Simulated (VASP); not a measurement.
# Sr3SnO (Pm-3m) in VASP: notebook

Aim: see how the results for Sr3SnO move with the level of theory and the settings. Levels: PBEsol+D4, PBEsol+rVV10. Tasks: relaxation of cell and atoms.

Everything below comes from runs of VASP 6.6.1. Logs are shortened: lines on timing, memory, paths and dates and some standing lists are left out, and cuts for length are marked.

### Step 1. The crystal as given

The structure is cubic, space group Pm-3m (No. 221). The conventional cell has a = 5.120 Å, b = 5.120 Å, c = 5.120 Å, α = 90.00°, β = 90.00°, γ = 90.00°. Sn (site symmetry m-3m) has 12 Sr at 3.62 Å as nearest neighbours. Sr (site symmetry 4/mmm) has 2 O at 2.56 Å as nearest neighbours. O (site symmetry m-3m) is surrounded by 6 Sr at 2.56 Å.

### Step 2. Relaxation of cell and atoms, PBEsol+D4

The input, INCAR:

```
SYSTEM = Sr3SnO
ALGO = Normal ; EDIFF = 1E-6
EDIFFG = -0.01 ; ENCUT = 600
GGA = PS ; IBRION = 2
ISIF = 3 ; ISMEAR = -1
IVDW = 13 ; LASPH = .True.
LCHARG = .False. ; LREAL = .False.
LWAVE = .False. ; NELM = 80
NSW = 40 ; PREC = Accurate
SIGMA = 0.05
```

The input, KPOINTS:

```
k-points
0
Gamma
  5 5 5
  0 0 0
```

The input, POSCAR:

```
Sr3SnO
1.0
    5.1200000000      0.0000000000      0.0000000000
    0.0000000000      5.1200000000      0.0000000000
    0.0000000000      0.0000000000      5.1200000000
Sn Sr O
1 3 1
Direct
    0.0000000000      0.0000000000      0.0000000000
    0.5000000000      0.5000000000      0.0000000000
    0.5000000000      0.0000000000      0.5000000000
    0.0000000000      0.5000000000      0.5000000000
    0.5000000000      0.5000000000      0.5000000000
```

Potentials or basis: VASP PAW PBE potentials, release 64 (Sn_d, Sr_sv, O).

On the command line:

```bash
$ cat potpaw_PBE.64/Sn_d/POTCAR potpaw_PBE.64/Sr_sv/POTCAR potpaw_PBE.64/O/POTCAR > POTCAR
$ mpirun -np 1 vasp_std > vasp.out
```

OUTCAR:

```text
SYSTEM = Sr3SnO
   EDIFF = 1E-6
   EDIFFG = -0.01
   ENCUT = 600
   GGA = PS
   IBRION = 2
   ISIF = 3
   ISMEAR = -1
   IVDW = 13
   LASPH = .True.
   LREAL = .False.
   NELM = 80
   NSW = 40
   PREC = Accurate

 ion  position               nearest neighbor table
   1  0.000  0.000  0.000-   2 3.62   3 3.62   4 3.62   3 3.62   4 3.62   2 3.62   4 3.62   4 3.62
                             2 3.62   3 3.62   3 3.62   2 3.62
   2  0.500  0.500  0.000-   5 2.56   5 2.56   4 3.62   1 3.62   3 3.62   4 3.62   3 3.62   1 3.62
                             3 3.62   3 3.62   1 3.62   4 3.62   4 3.62   1 3.62
   3  0.500  0.000  0.500-   5 2.56   5 2.56   4 3.62   1 3.62   1 3.62   2 3.62   2 3.62   4 3.62
                             2 3.62   2 3.62   1 3.62   4 3.62   1 3.62   4 3.62
   4  0.000  0.500  0.500-   5 2.56   5 2.56   3 3.62   1 3.62   1 3.62   2 3.62   1 3.62   3 3.62
                             1 3.62   2 3.62   3 3.62   2 3.62   2 3.62   3 3.62
   5  0.500  0.500  0.500-   2 2.56   3 2.56   4 2.56   2 2.56   3 2.56   4 2.56

  LATTYP: Found a simple cubic cell.
 ALAT       =     5.1200000000

  Lattice vectors:

 A1 = (   5.1200000000,   0.0000000000,   0.0000000000)
 A2 = (   0.0000000000,   5.1200000000,   0.0000000000)
 A3 = (   0.0000000000,   0.0000000000,   5.1200000000)

Analysis of symmetry for initial positions (statically):
=====================================================================
 Subroutine PRICEL returns:
 Original cell was already a primitive cell.

 Routine SETGRP: Setting up the symmetry group for a
 simple cubic supercell.

 Subroutine GETGRP returns: Found 48 space group operations
 (whereof 48 operations were pure point group operations)
 out of a pool of 48 trial point group operations.

The static configuration has the point symmetry O_h .

Analysis of symmetry for dynamics (positions and initial velocities):
=====================================================================
 Subroutine PRICEL returns:
 Original cell was already a primitive cell.

 Routine SETGRP: Setting up the symmetry group for a
 simple cubic supercell.

 Subroutine GETGRP returns: Found 48 space group operations
 (whereof 48 operations were pure point group operations)
 out of a pool of 48 trial point group operations.

The dynamic configuration has the point symmetry O_h .

 Subroutine INISYM returns: Found 48 space group operations
 (whereof 48 operations are pure point group operations),
 and found     1 'primitive' translations

----------------------------------------------------------------------------------------

                                     Primitive cell

  volume of cell :     134.2177

  direct lattice vectors                    reciprocal lattice vectors
     5.120000000  0.000000000  0.000000000     0.195312500  0.000000000  0.000000000
     0.000000000  5.120000000  0.000000000     0.000000000  0.195312500  0.000000000
     0.000000000  0.000000000  5.120000000     0.000000000  0.000000000  0.195312500

  length of vectors
     5.120000000  5.120000000  5.120000000     0.195312500  0.195312500  0.195312500

  position of ions in fractional coordinates (direct lattice)
     0.000000000  0.000000000  0.000000000
     0.500000000  0.500000000  0.000000000
     0.500000000  0.000000000  0.500000000
     0.000000000  0.500000000  0.500000000
     0.500000000  0.500000000  0.500000000

  ion indices of the primitive-cell ions
   primitive index   ion index
                 1           1
                 2           2
                 3           3
                 4           4
                 5           5

----------------------------------------------------------------------------------------

 KPOINTS: k-points

Automatic generation of k-mesh.
 Grid dimensions read from file:
 generate k-points for:    5    5    5

 Generating k-lattice:

  Cartesian coordinates                     Fractional coordinates (reciprocal lattice)
     0.039062500  0.000000000  0.000000000     0.200000000  0.000000000  0.000000000
     0.000000000  0.039062500  0.000000000     0.000000000  0.200000000  0.000000000
     0.000000000  0.000000000  0.039062500     0.000000000  0.000000000  0.200000000

  Length of vectors
     0.039062500  0.039062500  0.039062500

  Shift w.r.t. Gamma in fractional coordinates (k-lattice)
     0.000000000  0.000000000  0.000000000

 Subroutine IBZKPT returns following result:
 ===========================================

 Found     10 irreducible k-points:

 Following reciprocal coordinates:
            Coordinates               Weight
  0.000000  0.000000  0.000000      1.000000
  0.200000  0.000000  0.000000      6.000000
  0.400000  0.000000  0.000000      6.000000
  0.200000  0.200000  0.000000     12.000000
  0.400000  0.200000  0.000000     24.000000
  0.400000  0.400000  0.000000     12.000000
  0.200000  0.200000  0.200000      8.000000
  0.400000  0.200000  0.200000     24.000000
  0.400000  0.400000  0.200000     24.000000
  0.400000  0.400000  0.400000      8.000000
   k-points           NKPTS =     10   k-points in BZ     NKDIM =     10   number of bands    NBANDS=     30
   number of dos      NEDOS =    301   number of ions     NIONS =      5
   total plane-waves  NPLWV =  74088
   dimension x,y,z NGX =    42 NGY =   42 NGZ =   42
   dimension x,y,z NGXF=    84 NGYF=   84 NGZF=   84
   ions per type =               1   3   1
   NGX,Y,Z   is equivalent  to a cutoff of  13.64, 13.64, 13.64 a.u.
   NGXF,Y,Z  is equivalent  to a cutoff of  27.27, 27.27, 27.27 a.u.
 SYSTEM =  Sr3SnO
   PREC   = accura    normal or accurate (medium, high low for compatibility)
   ISTART =      0    job   : 0-new  1-cont  2-samecut
   ICHARG =      2    charge: 1-file 2-atom 10-const
   ISPIN  =      1    spin polarized calculation?
   LNONCOLLINEAR =      F non collinear calculations
   LSORBIT =      F    spin-orbit coupling
   LASPH  =      T    aspherical Exc in radial PAW
   ENCUT  =  600.0 eV  44.10 Ry    6.64 a.u.  10.23 10.23 10.23*2*pi/ulx,y,z
   NELM   =     80;   NELMIN=  2; NELMDL= -5     # of ELM steps
   EDIFF  = 0.1E-05   stopping-criterion for ELM
   LREAL  =      F    real-space projection
   EDIFFG = -.1E-01   stopping-criterion for IOM
   NSW    =     40    number of steps for IOM
   IBRION =      2    ionic relax: 0-MD 1-quasi-New 2-CG
   NFREE  =      1    steps in history (QN), initial steepest desc. (CG)
   ISIF   =      3    stress and relaxation
   ISYM   =      2    0-nonsym 1-usesym 2-fastsym
   POTIM  = 0.5000    time-step for ionic-motion
   TEBEG  =    0.0;   TEEND  =   0.0 temperature during run
   PSTRESS=    0.0 pullay stress
   NELECT =      50.0000    total number of electrons
   NUPDOWN=      -1.0000    fix difference up-down
   EMIN   =  10.00;   EMAX   =-10.00  energy-range for DOS
   EFERMI =   0.00;   METHOD = LEGACY
   ISMEAR =    -1;   SIGMA  =   0.05  broadening in eV -4-tet -1-fermi 0-gaus
   EFERMI_NEDOS =   21; number of points for ismear=-14 and -15
   IALGO  =     38    algorithm
   IMIX   =      4    mixing-type and parameters
     AMIX     =   0.40;   BMIX     =  1.00
     AMIX_MAG =   1.60;   BMIX_MAG =  1.00
  volume/ion in A,a.u.               =      26.84       181.15
  Fermi-wavevector in a.u.,A,eV,Ry     =   1.177954  2.226010 18.879102  1.387575
  Thomas-Fermi vector in A             =   2.314291
   LORBIT       =      0    0 simple, 1 ext, 2 COOP (PROOUT), +10 PAW based schemes
   GGA     = PS    functional components
   LHFCALC =     F    Hartree Fock is set to
   AEXX    =    0.0000 exact exchange contribution
   IVDW    =    13    specifies the selected vdW correction
   LEPSILON=     F    determine dielectric tensor
   LRPA    =     F    only Hartree local field effects (RPA)
 conjugate gradient relaxation of ions
 non-spin polarized calculation
  energy-cutoff  :      600.00
  volume of cell :      134.22
 maximum number of plane-waves:      4505
 NGX is ok and might be reduce to    42
   NGX = 21   NGY = 21   NGZ = 21

--------------------------------------- Ionic step        1  -------------------------------------------

 number of electron      49.9999987 magnetization

 Free energy of the ion-electron system (eV)
  ---------------------------------------------------
  ext. energy  EPLUGINS =         0.00000000
  ---------------------------------------------------
  free energy    TOTEN  =       -22.81749606 eV

  energy without entropy =      -22.81484568  energy(sigma->0) =      -22.81617087

------------------------ aborting loop because EDIFF is reached ----------------------------------------

  DFT-D4 for vdW energy calculation

  Edisp (eV):   -0.56085

  FORCE on cell =-STRESS in cart. coord.  units (eV):
  Direction    XX          YY          ZZ          XY          YZ          ZX
  --------------------------------------------------------------------------------------
  -------------------------------------------------------------------------------------
  Total      -1.09860    -1.09860    -1.09860    -0.00000     0.00000    -0.00000
  in kB     -13.11417   -13.11417   -13.11417    -0.00000     0.00000    -0.00000
  external pressure =      -13.11 kB  Pullay stress =        0.00 kB
[... 67 lines left out ...]
  energy  without entropy=      -23.3906435343  energy(sigma->0) =      -23.39195766

--------------------------------------- Ionic step        3  -------------------------------------------

 number of electron      49.9999999 magnetization

 Free energy of the ion-electron system (eV)
  ---------------------------------------------------
  ext. energy  EPLUGINS =         0.00000000
  ---------------------------------------------------
  free energy    TOTEN  =       -22.81638423 eV

  energy without entropy =      -22.81374568  energy(sigma->0) =      -22.81506495

 E-fermi :   4.4948     XC(G=0):  -9.6227

 val. band max:        4.2546158825   @ k =   0.0000   0.0000   0.0000
 cond. band min:       4.5957483249   @ k =   0.2000   0.0000   0.0000
 fundamental gap:      0.3411324424
 Fermi energy:         4.4948272120

 k-point     1 :       0.0000    0.0000    0.0000
  band No.  band energies     occupation
      1     -31.2892      2.00000
      2     -31.1432      2.00000
      3     -31.1432      2.00000
      4     -15.9152      2.00000
      5     -15.9152      2.00000
      6     -15.9152      2.00000
[... 355 lines left out ...]
  FREE ENERGIE OF THE ION-ELECTRON SYSTEM (eV)
  ---------------------------------------------------
  free  energy   TOTEN  =       -23.3936751911 eV

  energy  without entropy=      -23.3910366421  energy(sigma->0) =      -23.39235592

 reached required accuracy - stopping structural energy minimisation
```

It took 80 s on 1 thread of Intel Xeon Platinum 8488C (Sapphire Rapids), shared host; peak memory 0.3 GiB.

Results:

```yaml
Free_energy: -23.3937 eV
Relaxed_volume: 26.11 Å³/atom
Relaxed_cell: a = 5.073 Å, b = 5.073 Å, c = 5.073 Å, α = 90.00°, β = 90.00°, γ = 90.00°
Space_group_after_relaxing_to_0.05_Å: Pm-3m (No. 221)
Energy_gained_by_relaxing: 3.1 meV/atom
Ionic_steps: 3
Pressure_after_relaxing: 0.0 GPa
Band_gap_on_the_k_mesh: none (metal or under the smearing width)
Dispersion_energy_per_atom: -0.115 eV
```

Step by step:
| step | energy change (eV) | largest force (eV/Å) | pressure (GPa) | volume (Å³) |
| --- | --- | --- | --- | --- |
| 1 | 0.0000 | 0.0000 | -1.31 | 134.22 |
| 2 | -0.0149 | 0.0000 | 0.23 | 129.99 |
| 3 | -0.0153 | 0.0000 | 0.00 | 130.57 |

Final structure:
```yaml
crystal:
  lattice:
    - [5.07321, 0.00000, 0.00000]
    - [0.00000, 5.07321, 0.00000]
    - [0.00000, 0.00000, 5.07321]
  atoms:
    - { symbol: Sn, position: [0.00000, 0.00000, 0.00000] }
    - { symbol: Sr, position: [0.50000, 0.50000, 0.00000] }
    - { symbol: Sr, position: [0.50000, 0.00000, 0.50000] }
    - { symbol: Sr, position: [0.00000, 0.50000, 0.50000] }
    - { symbol: O, position: [0.50000, 0.50000, 0.50000] }
```

Caveat: the PAW data sets were made with another functional, which shifts forces and pressure a little; pairwise dispersion overbinds metals, which lowers pressure and volume.

### Step 3. Relaxation of cell and atoms, PBEsol+rVV10

The input, INCAR:

```
SYSTEM = Sr3SnO
ALGO = Normal
BPARAM = 20.0
CPARAM = 0.0093
EDIFF = 1E-6
EDIFFG = -0.01
ENCUT = 600
GGA = PS
IBRION = 2
ISIF = 3
ISMEAR = -1
IVDW_NL = 2
LASPH = .TRUE.
LCHARG = .FALSE.
LREAL = .FALSE.
LUSE_VDW = .TRUE.
LWAVE = .FALSE.
NELM = 100
NSW = 40
PREC = Accurate
SIGMA = 0.05
```

The input, KPOINTS:

```
k-points
0
G
  5 5 5
  0 0 0
```

POSCAR is that of step 2.

Potentials or basis: VASP PAW PBE potentials, release 64 (Sn_d, Sr_sv, O).

On the command line:

```bash
$ cat potpaw_PBE.64/Sn_d/POTCAR potpaw_PBE.64/Sr_sv/POTCAR potpaw_PBE.64/O/POTCAR > POTCAR
$ mpirun -np 1 vasp_std > vasp.out
```

OUTCAR:

```text
SYSTEM = Sr3SnO
   BPARAM = 20.0
   EDIFF = 1E-6
   EDIFFG = -0.01
   ENCUT = 600
   GGA = PS
   IBRION = 2
   ISIF = 3
   ISMEAR = -1
   IVDW_NL = 2
   LASPH = .TRUE.
   LREAL = .FALSE.
   NELM = 100
   NSW = 40
   PREC = Accurate

 ion  position               nearest neighbor table
   1  0.000  0.000  0.000-   2 3.62   3 3.62   4 3.62   3 3.62   4 3.62   2 3.62   4 3.62   4 3.62
                             2 3.62   3 3.62   3 3.62   2 3.62
   2  0.500  0.500  0.000-   5 2.56   5 2.56   4 3.62   1 3.62   3 3.62   4 3.62   3 3.62   1 3.62
                             3 3.62   3 3.62   1 3.62   4 3.62   4 3.62   1 3.62
   3  0.500  0.000  0.500-   5 2.56   5 2.56   4 3.62   1 3.62   1 3.62   2 3.62   2 3.62   4 3.62
                             2 3.62   2 3.62   1 3.62   4 3.62   1 3.62   4 3.62
   4  0.000  0.500  0.500-   5 2.56   5 2.56   3 3.62   1 3.62   1 3.62   2 3.62   1 3.62   3 3.62
                             1 3.62   2 3.62   3 3.62   2 3.62   2 3.62   3 3.62
   5  0.500  0.500  0.500-   2 2.56   3 2.56   4 2.56   2 2.56   3 2.56   4 2.56

  LATTYP: Found a simple cubic cell.
 ALAT       =     5.1200000000

  Lattice vectors:

 A1 = (   5.1200000000,   0.0000000000,   0.0000000000)
 A2 = (   0.0000000000,   5.1200000000,   0.0000000000)
 A3 = (   0.0000000000,   0.0000000000,   5.1200000000)

Analysis of symmetry for initial positions (statically):
[... 162 lines left out ...]
  ---------------------------------------------------
  ext. energy  EPLUGINS =         0.00000000
  ---------------------------------------------------
  free energy    TOTEN  =       -22.24335532 eV

  energy without entropy =      -22.24069782  energy(sigma->0) =      -22.24202657

------------------------ aborting loop because EDIFF is reached ----------------------------------------

  FORCE on cell =-STRESS in cart. coord.  units (eV):
  Direction    XX          YY          ZZ          XY          YZ          ZX
  --------------------------------------------------------------------------------------
  -------------------------------------------------------------------------------------
  Total       -0.7662365     -0.7662365     -0.7662365     -0.0000000      0.0000000     -0.0000000
  in kB       -9.1466813     -9.1466813     -9.1466813     -0.0000000      0.0000000     -0.0000000
  external PRESSURE =      -9.1466813 kB  Pullay stress =       0.0000000 kB
[... 65 lines left out ...]
--------------------------------------- Ionic step        3  -------------------------------------------

 number of electron      49.9999995 magnetization

 Free energy of the ion-electron system (eV)
  ---------------------------------------------------
  ext. energy  EPLUGINS =         0.00000000
  ---------------------------------------------------
  free energy    TOTEN  =       -22.25077821 eV

  energy without entropy =      -22.24812854  energy(sigma->0) =      -22.24945337

 E-fermi :   4.4284     XC(G=0):  -9.6033

 val. band max:        4.1931104656   @ k =   0.0000   0.0000   0.0000
 cond. band min:       4.5309846535   @ k =   0.0000   0.0000   0.0000
 fundamental gap:      0.3378741879
 Fermi energy:         4.4283615756

 k-point     1 :       0.0000    0.0000    0.0000
  band No.  band energies     occupation
      1     -31.3468      2.00000
      2     -31.2055      2.00000
      3     -31.2055      2.00000
      4     -15.9724      2.00000
      5     -15.9724      2.00000
      6     -15.9724      2.00000
[... 351 lines left out ...]
  FREE ENERGIE OF THE ION-ELECTRON SYSTEM (eV)
  ---------------------------------------------------
  free  energy   TOTEN  =       -22.2507782133 eV

  energy  without entropy=      -22.2481285364  energy(sigma->0) =      -22.24945337

 reached required accuracy - stopping structural energy minimisation
```

CONTCAR:

```text
Sr3SnO
   1.00000000000000
     5.0873209256978154    0.0000000000000000   -0.0000000000000000
    -0.0000000000000000    5.0873209256978154   -0.0000000000000000
     0.0000000000000000    0.0000000000000000    5.0873209256978154
  Sn              Sr              O
     1     3     1
Direct
     0.0000000000000000    0.0000000000000000    0.0000000000000000
     0.5000000000000000    0.5000000000000000    0.0000000000000000
     0.5000000000000000    0.0000000000000000    0.5000000000000000
     0.0000000000000000    0.5000000000000000    0.5000000000000000
     0.5000000000000000    0.5000000000000000    0.5000000000000000

  0.00000000E+00  0.00000000E+00  0.00000000E+00
  0.00000000E+00  0.00000000E+00  0.00000000E+00
  0.00000000E+00  0.00000000E+00  0.00000000E+00
  0.00000000E+00  0.00000000E+00  0.00000000E+00
  0.00000000E+00  0.00000000E+00  0.00000000E+00
```

It took 3.9 min on 1 thread of Intel Xeon Platinum 8488C (Sapphire Rapids), shared host; peak memory 0.54 GiB.

What came out:

```yaml
Free_energy: -22.2508 eV
Relaxed_volume: 26.33 Å³/atom
Relaxed_cell: a = 5.087 Å, b = 5.087 Å, c = 5.087 Å, α = 90.00°, β = 90.00°, γ = 90.00°
Space_group_after_relaxing_to_0.05_Å: Pm-3m (No. 221)
Energy_gained_by_relaxing: 1.5 meV/atom
Ionic_steps: 3
Pressure_after_relaxing: 0.0 GPa
Band_gap_on_the_k_mesh: none (metal or under the smearing width)
```

The path:
```csv
step,energy change (eV),largest force (eV/Å),pressure (GPa),volume (Å³)
1,0.0000,0.0000,-0.91,134.22
2,-0.0072,0.0000,0.15,131.26
3,-0.0074,0.0000,0.00,131.66
```

Final structure:
```
Sn Sr O
1.0
     5.08732    0.00000    0.00000
     0.00000    5.08732    0.00000
     0.00000    0.00000    5.08732
Sn Sr O
1 3 1
Cartesian
  0.0000 0.0000 0.0000
  2.5437 2.5437 0.0000
  2.5437 0.0000 2.5437
  0.0000 2.5437 2.5437
  2.5437 2.5437 2.5437
```

Caveat: the PAW data sets were made with another functional, which shifts forces and pressure a little; pairwise dispersion overbinds metals, which lowers pressure and volume.

### Step 4. For comparison

An earlier run on the cell as given: functional PBE; potentials or basis VASP PAW PBE potentials, release 64 (Sn_d, Sr_sv, O); cutoff 520 eV; k mesh 5 × 5 × 5; occupations fermi-dirac, width 0.05 eV; no spin polarisation.

- Pressure: 1.6 GPa
- Band gap on the k mesh: none (metal or under the smearing width)

### Step 5. The runs side by side

```csv
task,level,cell,cutoff (eV),gap on the mesh (eV),pressure (GPa),relaxed volume (Å³/atom)
relaxation of cell and atoms,PBEsol+D4,relaxed,600,none,0.0,26.11
relaxation of cell and atoms,PBEsol+rVV10,relaxed,600,none,0.0,26.33
single point,PBE,as given,520,none,1.6,-
```

Alike in all rows: potentials or basis VASP PAW PBE potentials, release 64 (Sn_d, Sr_sv, O); no spin polarisation; k mesh 5 × 5 × 5; smearing fermi-dirac 0.05 eV.

Caveats: the PAW data sets were made with another functional, which shifts forces and pressure a little (some runs); pairwise dispersion overbinds metals, which lowers pressure and volume (some runs).

Total energies depend on the potentials used, so only differences within one code and one set of settings carry meaning.
